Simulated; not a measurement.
A relaxation computed with an electronic-structure code, from input to last step.

```yaml
crystal:
  lattice:
    - [5.6503130771, 0.0, 0.0]
    - [-2.8251565385, 4.8933146641, 0.0]
    - [0.0, 0.0, 10.4325080001]
  atoms:
    - { symbol: Zr, position: [0.33421772, 0.32470917, 0.87112943] }
    - { symbol: Zr, position: [0.33361675, 0.3337104, 0.37414318] }
    - { symbol: Zr, position: [0.33361675, 0.99990634, 0.62585682] }
    - { symbol: Zr, position: [0.33421772, 0.00950854, 0.12887057] }
    - { symbol: Zr, position: [0.6662896, 0.99990634, 0.37414318] }
    - { symbol: Zr, position: [0.67529083, 0.00950854, 0.87112943] }
    - { symbol: Zr, position: [0.6662896, 0.66638325, 0.62585682] }
    - { symbol: Zr, position: [0.67529083, 0.66578228, 0.12887057] }
    - { symbol: Zr, position: [9.366e-05, 0.3337104, 0.62585682] }
    - { symbol: Zr, position: [0.99049146, 0.32470917, 0.12887057] }
    - { symbol: Zr, position: [0.99049146, 0.66578228, 0.87112943] }
    - { symbol: Zr, position: [9.366e-05, 0.66638325, 0.37414318] }
    - { symbol: O, position: [0.66666667, 0.33333333, 0.7425224] }
    - { symbol: O, position: [0.66666667, 0.33333333, 0.2574776] }
    - { symbol: O, position: [0.66666667, 0.33333333, 0.0] }
    - { symbol: O, position: [0.33333333, 0.66666667, 0.5] }
    - { symbol: O, position: [0.0, 0.0, 0.5] }
    - { symbol: O, position: [0.0, 0.0, 0.0] }
basis:
  ecutwfc: 500
kpoints:
  mp_grid: { grid: [6, 6, 4] }
hamiltonian:
  xc: r2scan
scf:
  occupations: { method: gaussian, width: 0.1 }
output:
  forces: true
  stress: true
  eigenvalues: true
relax:
  adjacent_minimum: "off"
  f_tol: 0.01
  max_steps: 40
```

```bash
dft run input.yaml --threads 4 --pin off --max-ram 10240MiB --backend cpu --events-out ev --progress --plain --runs-dir out
```

Level of theory: DFT r2SCAN, scalar-relativistic, plane waves, PAW.

Of 3 frames 3 are shown, positions in Å and forces in eV/Å; the SCF threshold varies from step to step. The mark taken_back stands on steps that the optimiser undid.

```xyz
18
Lattice="5.6503 0.0000 0.0000 -2.8252 4.8933 0.0000 0.0000 0.0000 10.4325" Properties=species:S:1:pos:R:3:forces:R:3 pbc="T T T" step=1 free_energy_over_end_meV_per_atom=0.00
Zr    0.9711    1.5889    9.0881    0.0089   -0.0162    0.0023
Zr    0.9423    1.6329    3.9033    0.0061    0.0029    0.0017
Zr   -0.9399    4.8929    6.5293    0.0056    0.0038   -0.0017
Zr    1.8616    0.0465    1.3444   -0.0096    0.0158   -0.0023
Zr    0.9399    4.8929    3.9033   -0.0056    0.0038    0.0017
Zr    3.7887    0.0465    9.0881    0.0096    0.0158    0.0023
Zr    1.8821    3.2608    6.5293    0.0005   -0.0068   -0.0017
Zr    1.9347    3.2579    1.3444    0.0185    0.0004   -0.0023
Zr   -0.9423    1.6329    6.5293   -0.0061    0.0029   -0.0017
Zr    4.6792    1.5889    1.3444   -0.0089   -0.0162   -0.0023
Zr    3.7156    3.2579    9.0881   -0.0185    0.0004    0.0023
Zr   -1.8821    3.2608    3.9033   -0.0005   -0.0068    0.0017
O     2.8252    1.6311    7.7464    0.0000    0.0000   -0.0011
O     2.8252    1.6311    2.6861    0.0000    0.0000    0.0011
O     2.8252    1.6311    0.0000    0.0000    0.0000    0.0000
O     0.0000    3.2622    5.2163    0.0000    0.0000    0.0000
O     0.0000    0.0000    5.2163    0.0000    0.0000    0.0000
O     0.0000    0.0000    0.0000    0.0000    0.0000    0.0000
18
Lattice="5.6503 0.0000 0.0000 -2.8252 4.8933 0.0000 0.0000 0.0000 10.4325" Properties=species:S:1:pos:R:3:forces:R:3 pbc="T T T" step=2 free_energy_over_end_meV_per_atom=0.04 taken_back
Zr    0.9730    1.5841    9.0868   -0.0248    0.0471    0.0134
Zr    0.9434    1.6334    3.9049   -0.0157   -0.0007   -0.0108
Zr   -0.9389    4.8936    6.5276   -0.0084   -0.0132    0.0108
Zr    1.8584    0.0506    1.3457    0.0284   -0.0450   -0.0134
Zr    0.9389    4.8936    3.9049    0.0084   -0.0132   -0.0108
Zr    3.7919    0.0506    9.0868   -0.0284   -0.0450    0.0134
Zr    1.8823    3.2596    6.5276   -0.0072    0.0139    0.0108
Zr    1.9398    3.2586    1.3457   -0.0532   -0.0021   -0.0134
Zr   -0.9434    1.6334    6.5276    0.0157   -0.0007    0.0108
Zr    4.6773    1.5841    1.3457    0.0248    0.0471   -0.0134
Zr    3.7106    3.2586    9.0868    0.0532   -0.0021    0.0134
Zr   -1.8823    3.2596    3.9049    0.0072    0.0139   -0.0108
O     2.8252    1.6311    7.7446    0.0000    0.0000    0.0060
O     2.8252    1.6311    2.6879    0.0000    0.0000   -0.0060
O     2.8252    1.6311    0.0000    0.0000    0.0000    0.0000
O     0.0000    3.2622    5.2163    0.0000    0.0000    0.0000
O     0.0000    0.0000    5.2163    0.0000    0.0000    0.0000
O     0.0000    0.0000    0.0000    0.0000    0.0000    0.0000
18
Lattice="5.6503 0.0000 0.0000 -2.8252 4.8933 0.0000 0.0000 0.0000 10.4325" Properties=species:S:1:pos:R:3:forces:R:3 pbc="T T T" step=3 free_energy_over_end_meV_per_atom=0.00
Zr    0.9716    1.5877    9.0880    0.0003   -0.0004    0.0019
Zr    0.9426    1.6331    3.9035    0.0000    0.0002   -0.0007
Zr   -0.9395    4.8930    6.5290    0.0002   -0.0001    0.0007
Zr    1.8608    0.0475    1.3445   -0.0002    0.0005   -0.0019
Zr    0.9395    4.8930    3.9035   -0.0002   -0.0001   -0.0007
Zr    3.7895    0.0475    9.0880    0.0002    0.0005    0.0019
Zr    1.8821    3.2605    6.5290   -0.0002   -0.0001    0.0007
Zr    1.9359    3.2580    1.3445    0.0005    0.0000   -0.0019
Zr   -0.9426    1.6331    6.5290    0.0000    0.0002    0.0007
Zr    4.6787    1.5877    1.3445   -0.0003   -0.0004   -0.0019
Zr    3.7144    3.2580    9.0880   -0.0005    0.0000    0.0019
Zr   -1.8821    3.2605    3.9035    0.0002   -0.0001   -0.0007
O     2.8252    1.6311    7.7462    0.0000    0.0000    0.0001
O     2.8252    1.6311    2.6864    0.0000    0.0000   -0.0001
O     2.8252    1.6311    0.0000    0.0000    0.0000    0.0000
O     0.0000    3.2622    5.2163    0.0000    0.0000    0.0000
O     0.0000    0.0000    5.2163    0.0000    0.0000    0.0000
O     0.0000    0.0000    0.0000    0.0000    0.0000    0.0000
```

Time: 77 s on 4 threads of Oxide Virtual Turin-like Processor (Zen 5), on a shared host, peak memory 2 GiB.